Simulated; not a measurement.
# KBH4: checks on the settings of a gradient run

More tests of how the quadrupolar parameters of KBH4 respond to changes of cell, atoms or settings. The cell is a structure deposited in the COD. Its positions were relaxed in an earlier run. Planned: a check of kind; a check of xc.

Program: an electronic-structure code. Level of theory: DFT, PBE, plane-wave PAW, default files, scalar-relativistic, as far as a step names no other. These are calculated values, not measurements.

### 1 The starting structure

Symmetry: P4_2/nmc, No. 137, tetragonal system. The conventional cell has a = 4.684 Å, b = 4.684 Å, c = 6.571 Å, α = 90.00°, β = 90.00°, γ = 90.00°. Around K (site symmetry -4m2) lie 12 H at 2.77 to 2.79 Å. B (site symmetry -4m2) is surrounded by 4 H at 1.23 Å. Around H (site symmetry m) lie 1 B at 1.23 Å.

Structure file:

```
CELL_PARAMETERS angstrom
4.68360 0.00000 0.00000
0.00000 4.68360 0.00000
0.00000 0.00000 6.57070
ATOMIC_POSITIONS crystal
K 0.00000 0.00000 0.00000
K 0.50000 0.50000 0.50000
B 0.00000 0.00000 0.50000
B 0.50000 0.50000 0.00000
H 0.50000 0.28574 0.89223
H 0.21426 0.00000 0.39223
H 0.50000 0.71426 0.89223
H 0.78574 0.00000 0.39223
H 0.00000 0.21426 0.60777
H 0.71426 0.50000 0.10777
H 0.00000 0.78574 0.60777
H 0.28574 0.50000 0.10777
```

The earlier run gave: gap on the mesh 6.10 eV, largest force 0.004 eV/Å, pressure 0.7 GPa.

Site by site (atoms counted from 1):

| site | atoms | first shell | V_zz (10²¹ V/m²) | η | C_Q (MHz) |
| --- | --- | --- | --- | --- | --- |
| K | 1, 2 | 12 H at 2.77–2.79 Å | -0.16 | 0.00 | -0.226 (³⁹K) |
| B | 3, 4 | 4 H at 1.23 Å | <0.01 | – | ≈0 (¹¹B) |
| H | 5, 6, 7, 8, … | 1 B at 1.23 Å | 1.75 | 0.00 | 0.121 (²H) |

V_zz is the principal component of the electric field gradient with the largest magnitude, η = (V_xx − V_yy)/V_zz and C_Q = eQV_zz/h. Quadrupole moments are those of Pyykkö's year-2017 table.

### 2 A check on settings: scf.eigensolver.kind = davidson

Input file input.yaml:

```yaml
crystal:
  lattice:
    - [4.6836, 0.0, 0.0]
    - [0.0, 4.6836, 0.0]
    - [0.0, 0.0, 6.5707]
  atoms:
    - { symbol: K, position: [0.0, 0.0, 0.0] }
    - { symbol: K, position: [0.5, 0.5, 0.5] }
    - { symbol: B, position: [0.0, 0.0, 0.5] }
    - { symbol: B, position: [0.5, 0.5, 0.0] }
    - { symbol: H, position: [0.5, 0.2857365131, 0.8922263724] }
    - { symbol: H, position: [0.2142634869, 0.0, 0.3922263724] }
    - { symbol: H, position: [0.5, 0.7142634869, 0.8922263724] }
    - { symbol: H, position: [0.7857365131, 0.0, 0.3922263724] }
    - { symbol: H, position: [0.0, 0.2142634869, 0.6077736276] }
    - { symbol: H, position: [0.7142634869, 0.5, 0.1077736276] }
    - { symbol: H, position: [0.0, 0.7857365131, 0.6077736276] }
    - { symbol: H, position: [0.2857365131, 0.5, 0.1077736276] }
kpoints:
  mp_grid: { grid: [6, 6, 4] }
scf:
  occupations: { method: fermi_dirac, width: 0.02 }
  eigensolver: { kind: davidson }
hamiltonian:
  xc: pbe
  pseudopotentials: { kind: paw }
output:
  forces: true
  stress: true
  populations: true
  efg:
    quadrupole_moments_barn: { K: 0.0603, B: 0.04059, H: 0.00285783 }
    contact_densities: true
  write_density: true
  write_potential: true
  elf: true
  volumetric_format: npy
```

Run with:

```sh
> dft run input.yaml --threads 1 --pin off --max-ram 2560MiB --backend cpu --events-out ev --progress --plain --runs-dir out
```

The log of the run:

```text
Warning: RAYON_NUM_THREADS=1 ignored (pool sized by the plan → 1); use --threads N
Engine: dft, aarch64-unknown-linux-gnu
Pseudopotentials: kind: paw
Pseudopotential: K, paw, valence charge 9, recommended cutoff 420 eV (normal), K.paw
Pseudopotential: B, paw, valence charge 3, recommended cutoff 420 eV (normal), B.paw
Pseudopotential: H, paw, valence charge 1, recommended cutoff 420 eV (normal), H.paw
Functional definition: PBE
  parameter kappa = 0.804
  parameter beta = 0.06672455060314922
  exchange = pbe_x(kappa = kappa, mu = beta*pi^2/3)
  correlation = pbe_c(beta = beta)
Crystal: 12 atoms, lattice volume = 144.136 Å³
Basis set: ecut = 420 eV, 2821 PW (Γ), exchange–correlation on 64×64×90 points (8 copies of the dense FFT grid, shifted against one another)
Bands: 28, of which v1, the nominal top of the filled ones, is band 16 counted from 1 (15 counted from 0)
Symmetry: 16 space group operations
Space group: P42/nmc (ITA 137), of the structure as read, at distance tolerance 5.2e-5 Å
k-points: 30 of 144
Non-local potential: K, projectors of the file, l = 0: 3, l = 1: 2, l = 2: 2
Non-local potential: B, projectors of the file, l = 0: 2, l = 1: 2, l = 2: 1
Non-local potential: H, projectors of the file, l = 0: 2, l = 1: 1
PAW form: soft (Blöchl's): semilocal exchange-correlation on the pseudo side does not see the compensation charge
PAW one-centre angular grid: K, 110 points (default); XC on 64 Gauss nodes
PAW one-centre angular grid: B, 110 points (default); XC on 64 Gauss nodes
PAW one-centre angular grid: H, 110 points (default); XC on 64 Gauss nodes
Initial density: superposition of atomic densities (neutral atoms: chi_scale 0, normalization atom), corrected by the library's trained network
Initial wavefunctions: pseudopotential atomic-orbital guess
Functional: x = pbe(κ = 0.804, μ = 0.2195149727645171), c = pbe(β = 0.06672455060314922)
SCF iter   1: F=—  HF=-3519.153353 eV  |F-HF|=—  |Δ(HF+E_count)|=         —  Δρ=5.09e-4  dr2=2.30e-4  ethr=1.77e-3  ⟨swp⟩=13.2  Hψ=5216  notcnv=0
preconditioner: auto → Resta (q_TF=auto, 2.123 Å⁻¹)  ε∞=2.2  [insulator: Δε(μ)=6.098 eV  Ē_g=14.842 eV  σ=0.020 eV  W_gap=1.00  n_scr=20 (ndim 8)  ℏωp=16.4 eV  f_vac=0.042  D(μ)=0.00/eV (n_scr^D=0)  ε∞_Penn≈2.2]
SCF iter   2: F=—  HF=-3519.154961 eV  |F-HF|=—  |Δ(HF+E_count)|=   1.61e-3  Δρ=2.59e-4  dr2=4.32e-5  ethr=7.18e-7  ⟨swp⟩=4.9  Hψ=2535  notcnv=0  defer=3
iter 3 solved again at ethr=6.35e-9 eV; its pass at ethr=1.35e-7 eV (dr2=2.03e-6 eV) is discarded
SCF iter   3: F=—  HF=-3519.155305 eV  |F-HF|=—  |Δ(HF+E_count)|=   3.44e-4  Δρ=5.02e-5  dr2=2.04e-6  ethr=6.35e-9  ⟨swp⟩=2.5  Hψ=2958  notcnv=0
SCF iter   4: F=—  HF=-3519.155315 eV  |F-HF|=—  |Δ(HF+E_count)|=   1.02e-5  Δρ=8.00e-6  dr2=1.11e-7  ethr=6.35e-9  ⟨swp⟩=3.0  Hψ=1592  notcnv=0
iter 5 did not close the SCF: its close was put off for the readings that it lacked (scf_convergence_deferred on its scf_iter line)
SCF iter   5: F=-3519.155316 eV  HF=-3519.155316 eV  |F-HF|=1.71e-8  |Δ(HF+E_count)|=   2.17e-7  Δρ=2.39e-6  dr2=6.91e-9  ethr=3.47e-10  ⟨swp⟩=3.0  Hψ=1565  notcnv=0
SCF iter   6: F=-3519.155316 eV  HF=-3519.155316 eV  |F-HF|=3.16e-10  |Δ(HF+E_count)|=   1.90e-8  Δρ=3.65e-7  dr2=9.61e-11  ethr=2.16e-11  ⟨swp⟩=3.0  Hψ=1739  notcnv=0
SCF 1 converged in 6 iterations: F = -3519.155316 eV  dr2 = 9.61e-11
  Residual-converged pass: ⟨swp⟩=5.1  Hψ=2618  notcnv=0  max |occ|·‖R‖ = 9.6e-9 eV (tolerance 1.0e-8 eV)  dr2=1.02e-10  dr2_onsite=2.91e-12  max |Δocc| = 0.0e0
SCF converged after 6 iterations
Free energy (F): -3519.155316 eV
Harris-Foulkes:  -3519.155316 eV  (|F-HF|=3.16e-10)
Internal energy: -3519.155316 eV  (E = F + TS)
E sigma→0 (E₀):  -3519.155316 eV
Fermi energy:    2.095578 eV
--- Per-component energies (eV) ---
  E_band       = -295.229392
  E_kinetic    = 719.865943
  E_local      = -1501.289032  (includes V_loc(G=0)·N_el)
  E_nonlocal   = 60.847783
  E_hartree    = 497.719106
  E_xc         = -408.768499
  E_vxc        = -501.444727  (∫ρ·V_xc dr)
  E_paw        = -1725.411481  (= ΣΔE_a)
  E_vpaw       = -68.637130  (= ΣTr[D̂ρ^β])
  E_aug_tail   = -0.010471  (compensation charges beyond the density's cutoff)
  E_ewald      = -1162.108664
  E_smearing   = -0.000000  (= −TS)
  E_closure    = 0.000000  (closes the sum)
  Σ components = -3519.155316   (vs F -3519.155316, Δ=0.00e0)
--- Forces (eV/Å), atoms counted from 1 ---
  atom   1  K      0.00000000     0.00000000    -0.00000000
  atom   2  K     -0.00000000     0.00000000     0.00000000
  atom   3  B      0.00000000     0.00000000     0.00000000
  atom   4  B     -0.00000000     0.00000000    -0.00000000
  atom   5  H     -0.00000000    -0.00337882    -0.00223468
  atom   6  H      0.00337882    -0.00000000    -0.00223468
  atom   7  H      0.00000000     0.00337882    -0.00223468
  atom   8  H     -0.00337882     0.00000000    -0.00223468
  atom   9  H      0.00000000     0.00337882     0.00223468
  atom  10  H      0.00337882    -0.00000000     0.00223468
  atom  11  H     -0.00000000    -0.00337882     0.00223468
  atom  12  H     -0.00337882     0.00000000     0.00223468
  max |Σ_I F_I| component: 2.17e-18 eV/Å
--- Stress (GPa, compression-positive) ---
        0.681480       0.000000      -0.000000
        0.000000       0.681480       0.000000
       -0.000000       0.000000       0.716007
  P = ⅓ Tr σ = 0.6930 GPa (6.930 kbar)
--- PAW observables at the nuclei: V_zz in 10²¹ V/m², potentials from the cell's mean, atoms counted from 1 ---
  atom   1  K  V_zz =    -0.155024   η = 0.0000   by run symmetry: allowed   C_q = -0.2260 MHz
            electrostatic potential = -2060.562850 V   contact ρ = 34766.715701 e/Å³
  atom   2  K  V_zz =    -0.155024   η = 0.0000   by run symmetry: allowed   C_q = -0.2260 MHz
            electrostatic potential = -2060.562850 V   contact ρ = 34766.715701 e/Å³
  atom   3  B  V_zz =    +0.000245   η = 0.0000   by run symmetry: allowed   C_q = +0.0002 MHz
            electrostatic potential = -319.830128 V   contact ρ = 486.014492 e/Å³
  atom   4  B  V_zz =    +0.000245   η = 0.0000   by run symmetry: allowed   C_q = +0.0002 MHz
            electrostatic potential = -319.830128 V   contact ρ = 486.014492 e/Å³
  atom   5  H  V_zz =    +1.754989   η = 0.0031   by run symmetry: allowed   C_q = +0.1213 MHz
            electrostatic potential = -37.925644 V   contact ρ = 3.161506 e/Å³
  atom   6  H  V_zz =    +1.754989   η = 0.0031   by run symmetry: allowed   C_q = +0.1213 MHz
            electrostatic potential = -37.925644 V   contact ρ = 3.161506 e/Å³
  atom   7  H  V_zz =    +1.754989   η = 0.0031   by run symmetry: allowed   C_q = +0.1213 MHz
            electrostatic potential = -37.925644 V   contact ρ = 3.161506 e/Å³
  atom   8  H  V_zz =    +1.754989   η = 0.0031   by run symmetry: allowed   C_q = +0.1213 MHz
            electrostatic potential = -37.925644 V   contact ρ = 3.161506 e/Å³
  atom   9  H  V_zz =    +1.754989   η = 0.0031   by run symmetry: allowed   C_q = +0.1213 MHz
            electrostatic potential = -37.925644 V   contact ρ = 3.161506 e/Å³
  atom  10  H  V_zz =    +1.754989   η = 0.0031   by run symmetry: allowed   C_q = +0.1213 MHz
            electrostatic potential = -37.925644 V   contact ρ = 3.161506 e/Å³
  atom  11  H  V_zz =    +1.754989   η = 0.0031   by run symmetry: allowed   C_q = +0.1213 MHz
            electrostatic potential = -37.925644 V   contact ρ = 3.161506 e/Å³
  atom  12  H  V_zz =    +1.754989   η = 0.0031   by run symmetry: allowed   C_q = +0.1213 MHz
            electrostatic potential = -37.925644 V   contact ρ = 3.161506 e/Å³
--- Band table (eV; the first three rows and the last of 30) ---
  k-point 0: bands = ["-28.0067", "-27.9993", "-11.5845", "-11.5223", "-11.5223", "-11.4814", "-11.4814", "-11.4798", "-6.9760", "-6.4493", "-2.0680", "-1.3772", "-1.3772", "-1.2462", "-0.9553", "-0.9553", "5.1969", "5.6401", "6.7988", "6.7988", "6.8149", "7.4628", "8.4426", "8.4894", "9.2589", "9.5004", "9.5116", "10.2687"]
  k-point 1: bands = ["-28.0056", "-28.0004", "-11.5760", "-11.5164", "-11.5164", "-11.5024", "-11.4872", "-11.4872", "-6.8667", "-6.4876", "-2.0408", "-1.4586", "-1.3674", "-1.3674", "-0.9820", "-0.9820", "5.1482", "6.1028", "6.2231", "7.1733", "7.1733", "7.4167", "8.5683", "8.8900", "9.3064", "9.3346", "9.8838", "9.8838"]
  k-point 2: bands = ["-28.0030", "-28.0030", "-11.5461", "-11.5461", "-11.5049", "-11.5049", "-11.4985", "-11.4985", "-6.6417", "-6.6417", "-1.8402", "-1.8402", "-1.3560", "-1.3560", "-1.0102", "-1.0102", "5.4918", "5.4918", "6.8236", "6.8236", "7.9472", "7.9472", "8.6707", "8.6707", "8.9049", "8.9049", "9.6009", "9.6009"]
  k-point 29: bands = ["-27.9995", "-27.9995", "-11.5522", "-11.5522", "-11.5522", "-11.5522", "-11.5319", "-11.5319", "-6.3415", "-6.3415", "-1.8173", "-1.8173", "-1.8173", "-1.8173", "-1.4865", "-1.4865", "6.7212", "6.7212", "6.7212", "6.7212", "8.1523", "8.1523", "9.6992", "9.6992", "10.2348", "10.2348", "10.3718", "10.3718"]
--- Löwdin populations: 12 sites ---
  site symbol       q [e]
     0      K      8.0895
     1      K      8.0895
     2      B      3.7347
     3      B      3.7347
     4      H      1.0297
     5      H      1.0297
     6      H      1.0297
     7      H      1.0297
     8      H      1.0297
     9      H      1.0297
    10      H      1.0297
    11      H      1.0297
  spilling = 0.003558 (of n_electrons = 32.000000)
```

Wall time 11 s (1 thread of Arm Neoverse V1, shared host); peak memory 0.4 GiB.

State: gap on the mesh 6.10 eV, largest force 0.004 eV/Å, pressure 0.7 GPa.

Against step 1 (V_zz in 10²¹ V/m²):

```
site       atoms  V_zz, PBE relaxed  V_zz, kind davidson  η, PBE relaxed  η, kind davidson
   K        1, 2              -0.16                -0.16            0.00              0.00
   B        3, 4              <0.01                <0.01               –                 –
   H  5, 6, 7, …               1.75                 1.75            0.00              0.00
```

The sizes of the gradients above 0.15 moved by less than 0.1 % at any site. The free energy stayed within 0.1 meV/atom.

Density in a lattice plane of the grid's cell (edges 4.68 and 6.57 Å, at 0.000 of the third edge), which holds K and B and H.

Ten even steps from '0' (0.01 e/Å³) to '9' (4.11 e/Å³):
```
985200000000000258
542000000000000024
100000000000000000
000000000000000000
000000000000000000
000000000000000000
000000000000000000
110000000000000001
111000000000000011
011110000000001111
112221000000012221
112342000000024321
001221000000012210
000000000000000000
000000000000000000
000000000000000000
100000000000000000
542000000000000024
985200000000000258
997300000000000379
```
Columns run along the first of these edges and rows up along the second, over one cell in 18 and 20 even steps from the bottom left corner. Atoms in the plane (fractional): K at (0.00, 0.00), B at (0.00, 0.50), H at (0.21, 0.39), H at (0.79, 0.39).

ELF in the same plane.

Ten even steps from '0' (0.00) to '9' (1.00):
```
788851000000015888
888730000000003788
765200000000000256
100000000000000000
000000000000000000
332100000000000123
544210000000001244
444321100000112344
013444310001344431
004788851015888740
048999971017999984
479999982028999997
579999972027999997
358999961016999985
012456520002565421
100000000000000000
764200000000000246
888730000000003788
788861000000016888
568862000000026886
```
Columns run along the first of these edges and rows up along the second, over one cell in 18 and 20 even steps from the bottom left corner. Atoms in the plane (fractional): K at (0.00, 0.00), B at (0.00, 0.50), H at (0.21, 0.39), H at (0.79, 0.39).

Both are smooth fields of the valence electrons: close to the nuclei they are not physical.

Outside the cores ELF peaks at 1.00 at H.

(Continued in part 2 of 2.)
